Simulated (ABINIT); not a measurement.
# SiC (Moissanite 3C) (F-43m) in ABINIT: settings compared, part 2 of 2

ABINIT 10.8.3 (patched build). The steps go on from the part before.

## Step 3: Band structure, HCTH407

The input, run.abi:

```
ndtset 2

pp_dirpath "./"
pseudos "Si.GGA_PBE-JTH.xml, C.GGA_PBE-JTH.xml"

acell 3*1.0 Angstrom
rprim
     0.0000000000     2.1790000000     2.1790000000
     2.1790000000     0.0000000000     2.1790000000
     2.1790000000     2.1790000000     0.0000000000
ntypat 2
znucl 14 6
natom 2
typat 1 2
xred
     0.0000000000     0.0000000000     0.0000000000
     0.7500000000     0.7500000000     0.7500000000

ecut 20.0
pawecutdg 40.0

ixc 27

occopt 3
tsmear 0.05 eV

nstep 100

iomode 3
prtwf 0
prteig 0
prtebands 0
enunit 1
prtden1 1

kptopt1 1
ngkpt1 10 10 10
nshiftk1 1
shiftk1 0.0 0.0 0.0
nband1 8
tolvrs1 1.0e-9

iscf2 -2
getden2 1
nband2 12
nbdbuf2 2
tolwfr2 1.0e-12
kptopt2 -9
ndivsm2 5
prteig2 1
prtvol2 -3
kptbounds2
     0.0000000000     0.0000000000     0.0000000000
     0.5000000000     0.0000000000     0.5000000000
     0.5000000000     0.2500000000     0.7500000000
     0.3750000000     0.3750000000     0.7500000000
     0.0000000000     0.0000000000     0.0000000000
     0.5000000000     0.5000000000     0.5000000000
     0.6250000000     0.2500000000     0.6250000000
     0.5000000000     0.2500000000     0.7500000000
     0.5000000000     0.5000000000     0.5000000000
     0.3750000000     0.3750000000     0.7500000000
```

Potentials or basis: JTH PAW PBE v2.0.

Command:

```console
$ abinit run.abi > log 2>&1
```

run.abo:

```text
.Version 10.8.3 of ABINIT
 DATASET    1 : space group F-4 3 m (#216); Bravais cF (face-center cubic)
================================================================================
 Values of the parameters that define the memory need for DATASET  1.
     intxc =       0    ionmov =       0      iscf =       7    lmnmax =       8
     lnmax =       4     mgfft =      24  mpssoang =       2    mqgrid =    3001
     natom =       2  nloc_mem =       2    nspden =       1   nspinor =       1
    nsppol =       1      nsym =      24    n1xccc =       1    ntypat =       2
    occopt =       3   xclevel =       2
       mpw =         610          nfft =       13824          nkpt =          47
 PAW method is used; the additional fine FFT grid is defined by:
   mgfftf=        36    nfftf =     46656
================================================================================
================================================================================

 DATASET    2 : space group F-4 3 m (#216); Bravais cF (face-center cubic)
================================================================================
 Values of the parameters that define the memory need for DATASET  2.
     intxc =       0    ionmov =       0      iscf =      -2    lmnmax =       8
     lnmax =       4     mgfft =      24  mpssoang =       2    mqgrid =    3001
     natom =       2  nloc_mem =       2    nspden =       1   nspinor =       1
    nsppol =       1      nsym =      24    n1xccc =       1    ntypat =       2
    occopt =       3   xclevel =       2
       mpw =         610          nfft =       13824          nkpt =          87
 PAW method is used; the additional fine FFT grid is defined by:
   mgfftf=        36    nfftf =     46656
================================================================================
================================================================================

--------------------------------------------------------------------------------
------------- Echo of variables that govern the present computation ------------
--------------------------------------------------------------------------------
 -outvars: echo values of preprocessed input variables --------
            acell      1.8897261259E+00  1.8897261259E+00  1.8897261259E+00 Bohr
              amu      2.80855000E+01  1.20110000E+01
             ecut      2.00000000E+01 Hartree
           enunit           1
           getden1          0
           getden2          1
             iscf1          7
             iscf2         -2
              ixc          27
           jdtset        1    2
           kptopt1          1
           kptopt2         -9
         kptrlatt       10    0    0      0   10    0      0    0   10
          kptrlen1     5.82332589E+01
          kptrlen2     3.00000000E+01
            natom           2
            nband1          8
            nband2         12
           nbdbuf1          0
           nbdbuf2          2
           ndtset           2
           ndivsm1          0
           ndivsm2          5
            ngfft          24      24      24
          ngfftdg          36      36      36
             nkpt1         47
             nkpt2         87
            nstep         100
             nsym          24
           ntypat           2
           occopt           3
        pawecutdg      4.00000000E+01 Hartree
[... 697 lines left out ...]
 -1.2155E-01  7.7876E-03  9.1745E-02  1.9350E-01  4.2461E-01  6.0934E-01
  6.7945E-01  7.0137E-01  7.7688E-01  8.5784E-01  1.0732E+00  1.1158E+00
 Non-SCF case, kpt   86 (  0.38889  0.38889  0.72222), residuals and eigenvalues=
  5.16E-13  7.23E-13  5.12E-13  2.87E-13  5.56E-13  6.61E-13  1.22E-13  6.21E-13
  2.27E-13  6.68E-13  8.67E-11  3.70E-11
 -1.1360E-01  1.2109E-02  7.8322E-02  1.8693E-01  4.1281E-01  5.9291E-01
  7.0322E-01  7.2482E-01  7.6828E-01  8.6178E-01  1.0880E+00  1.1482E+00
 Non-SCF case, kpt   87 (  0.37500  0.37500  0.75000), residuals and eigenvalues=
  6.47E-13  8.95E-13  4.84E-13  1.65E-13  3.85E-13  8.54E-13  6.68E-13  7.00E-13
  6.11E-13  8.59E-13  5.03E-10  4.45E-06
 -1.0873E-01  1.0725E-02  7.7942E-02  1.8165E-01  4.0340E-01  5.7177E-01
  7.2071E-01  7.4584E-01  7.6610E-01  8.7558E-01  1.0897E+00  1.1773E+00

--- !ResultsGS
iteration_state: {dtset: 2, }
comment   : Summary of ground state results
lattice_vectors:
- [  0.0000000,   4.1177132,   4.1177132, ]
- [  4.1177132,   0.0000000,   4.1177132, ]
- [  4.1177132,   4.1177132,   0.0000000, ]
lattice_lengths: [   5.82333,    5.82333,    5.82333, ]
lattice_angles: [ 60.000,  60.000,  60.000, ] # degrees, (23, 13, 12)
lattice_volume:   1.3963629E+02
convergence: {deltae:  0.000E+00, res2:  0.000E+00, residm:  9.985E-13, diffor:  0.000E+00, }
etotal    :  -9.74550812E+00
entropy   :   0.00000000E+00
fermie    :   3.09542998E-01
cartesian_stress_tensor: null
pressure_GPa: null
xred      :
- [  0.0000E+00,   0.0000E+00,   0.0000E+00, Si]
- [  7.5000E-01,   7.5000E-01,   7.5000E-01,  C]
cartesian_forces: null
force_length_stats: {min: null, max: null, mean: null, }
...

 Integrated electronic density in atomic spheres:
 ------------------------------------------------
 Atom  Sphere_radius  Integrated_density
    1        1.90945          1.70718949
    2        1.50737          2.56996960

================================================================================

 ----iterations are completed or convergence reached----

 Mean square residual over all n,k,spin=   56.674E-14; max=  99.852E-14
 reduced coordinates (array xred) for    2 atoms
       0.000000000000      0.000000000000      0.000000000000
       0.750000000000      0.750000000000      0.750000000000

 cartesian coordinates (angstrom) at end:
    1      0.00000000000000     0.00000000000000     0.00000000000000
    2      3.26850000000000     3.26850000000000     3.26850000000000
 length scales=  1.889726125908  1.889726125908  1.889726125908 bohr
              =  1.000000000000  1.000000000000  1.000000000000 angstroms
 Eigenvalues (   eV  ) for nkpt=  87  k points:
 kpt#   1, nband= 12, wtk=  1.00000, kpt=  0.0000  0.0000  0.0000 (reduced coord)
  -7.84276    7.54988    7.54988    7.54988   13.98887   14.86138   14.86138   14.86138
  22.32340   22.32340   24.59716   25.30404
 kpt#   2, nband= 12, wtk=  1.00000, kpt=  0.0357  0.0000  0.0357 (reduced coord)
  -7.80983    7.44246    7.48257    7.48257   14.08689   14.77671   14.96061   14.96061
  21.84632   22.36162   24.70024   25.37136
 kpt#   3, nband= 12, wtk=  1.00000, kpt=  0.0714  0.0000  0.0714 (reduced coord)
  -7.71122    7.14146    7.29324    7.29324   14.29953   14.58413   15.24489   15.24489
  20.86612   22.47622   25.07948   25.57315
 kpt#   4, nband= 12, wtk=  1.00000, kpt=  0.1071  0.0000  0.1071 (reduced coord)
  -7.54749    6.69424    7.01269    7.01269   14.07445   14.77496   15.68114   15.68114
  19.84745   22.66693   25.69924   25.90930
 kpt#   5, nband= 12, wtk=  1.00000, kpt=  0.1429  0.0000  0.1429 (reduced coord)
  -7.31950    6.14735    6.67654    6.67654   13.60007   15.04041   16.23032   16.23032
  19.04762   22.93327   26.37855   26.38950
 kpt#   6, nband= 12, wtk=  1.00000, kpt=  0.1786  0.0000  0.1786 (reduced coord)
  -7.02864    5.53379    6.31594    6.31594   13.04888   15.02814   16.85708   16.85708
[... 230 lines left out ...]
  -3.78118   -0.24653    3.81252    5.69472   12.36973   16.17529   17.02103   18.83462
  21.81885   23.67326   27.15458   29.66598
 kpt#  84, nband= 12, wtk=  1.00000, kpt=  0.4167  0.4167  0.6667 (reduced coord)
  -3.54903   -0.00793    3.09984    5.47137   11.93632   16.63172   17.75680   18.76520
  21.43545   23.43922   28.23507   29.92994
 kpt#  85, nband= 12, wtk=  1.00000, kpt=  0.4028  0.4028  0.6944 (reduced coord)
  -3.30764    0.21191    2.49652    5.26530   11.55432   16.58103   18.48871   19.08535
  21.13989   23.34296   29.20215   30.36280
 kpt#  86, nband= 12, wtk=  1.00000, kpt=  0.3889  0.3889  0.7222 (reduced coord)
  -3.09111    0.32950    2.13124    5.08669   11.23326   16.13401   19.13571   19.72337
  20.90608   23.45016   29.60625   31.24301
 kpt#  87, nband= 12, wtk=  1.00000, kpt=  0.3750  0.3750  0.7500 (reduced coord)
  -2.95872    0.29184    2.12092    4.94288   10.97694   15.55858   19.61163   20.29548
  20.84655   23.82586   29.65253   32.03714

== END DATASET(S) ==============================================================
================================================================================

 -outvars: echo values of variables after computation  --------
            acell      1.8897261259E+00  1.8897261259E+00  1.8897261259E+00 Bohr
           etotal1    -9.7455081227E+00
            fcart1    -6.1304776625E-30  2.0434925542E-30  2.0434925542E-30
                       6.1304776625E-30 -2.0434925542E-30 -2.0434925542E-30
            rprim      0.0000000000E+00  2.1790000000E+00  2.1790000000E+00
                       2.1790000000E+00  0.0000000000E+00  2.1790000000E+00
                       2.1790000000E+00  2.1790000000E+00  0.0000000000E+00
           strten1     2.6544401450E-06  2.6544401450E-06  2.6544401450E-06
                       0.0000000000E+00  0.0000000000E+00  0.0000000000E+00
           xangst      0.0000000000E+00  0.0000000000E+00  0.0000000000E+00
                       3.2685000000E+00  3.2685000000E+00  3.2685000000E+00
             xred      0.0000000000E+00  0.0000000000E+00  0.0000000000E+00
                       7.5000000000E-01  7.5000000000E-01  7.5000000000E-01
 Calculation completed.
```

Hardware: 1 thread of Arm Neoverse V1, shared host.

What came out:

```
Free energy                                           : -265.1888 eV
Pressure                                              : -0.1 GPa
Band gap on the k mesh                                : 1.71 eV, indirect (least direct gap 4.91 eV)
Band gap along the path                               : 1.71 eV, indirect (least direct gap 4.91 eV)
Valence electrons inside the program's atomic spheres : Si 1.71; C 2.57
```

Levels at the corners of the path, in eV from the valence-band top:
```tsv
point	band 2	band 3	band 4	band 5	band 6	band 7
Γ	0.00	0.00	0.00	6.44	7.31	7.31
X	-7.76	-3.19	-3.19	1.71	4.58	14.33
W	-7.03	-4.90	-4.59	5.54	9.54	9.62
K	-7.26	-5.43	-2.61	3.43	8.01	12.06
Γ	0.00	0.00	0.00	6.44	7.31	7.31
L	-8.43	-1.08	-1.08	5.60	7.38	7.38
U	-7.26	-5.43	-2.61	3.43	8.01	12.06
W	-7.03	-4.90	-4.59	5.54	9.54	9.62
L	-8.43	-1.08	-1.08	5.60	7.38	7.38
K	-7.26	-5.43	-2.61	3.43	8.01	12.06
```

Caveat: the PAW data sets were made with another functional, which shifts forces and pressure a little.

## Step 4: How close it comes

Step 3. Measured gap of SiC: 2.4 eV (indirect; quoted in “Insight into the structural, elastic and electronic properties of a new orthorhombic 6O-SiC polytype”, 2020, pmc:7200658). This calculation gives 1.71 eV (-0.69 eV). The value is that of HCTH407, without temperature or zero-point motion.
